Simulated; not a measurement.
Before relaxation, Ni put at a bridge Ca-Ca site (Ca, Fm-3m (No. 225), (1 0 0) face):

```
CELL_PARAMETERS angstrom
3.85702 0.00000 0.00000
0.00000 3.85702 0.00000
0.00000 0.00000 24.45465
ATOMIC_POSITIONS crystal
Ca 0.50000 0.50000 0.34758
Ca 0.00000 0.00000 0.45578
Ca 0.50000 0.50000 0.56405
Ni 0.00000 0.50000 0.65810
```

Computed with DFT PBEsol, scalar-relativistic, plane waves, PAW. Settings: cutoff 420 eV, Γ-centred mesh 8×8×1 on the computed 4-atom cell, Gaussian smearing of 0.10 eV; collinear spin from starting moments 0 0 0 2 μB. The cell repeats along c with a dipole correction in the vacuum.

Atoms 1 (counted from 1) are held. The cell is fixed. Force threshold 0.03 eV/Å.

Q: Where does it end?

A: The energy falls by 0.414 eV in 7 steps, to:

```xyz
4
Lattice="3.8570 0.0000 0.0000 0.0000 3.8570 0.0000 0.0000 0.0000 24.4546" Properties=species:S:1:pos:R:3 pbc="T T T"
Ca    1.9285    1.9285    8.5000
Ca    0.0000    0.0000   11.0989
Ca    1.9285    1.9285   13.8254
Ni    0.0000    1.9285   15.4160
```

The end is the local minimum or symmetric point that this start leads to. The slab is only 5.5 Å thick, so the energy isn't converged with thickness.

Wall time of the runs: PBEsol cell relaxation, 3.5 s on 4 threads of Arm Neoverse V1; PBEsol relaxation (2 runs, 3 to 4 atoms), 20 s to 8.1 min each on one thread (processor not recorded). The times give a sense of scale, and aren't a controlled comparison. Some hosts were shared, and the program was a development build.
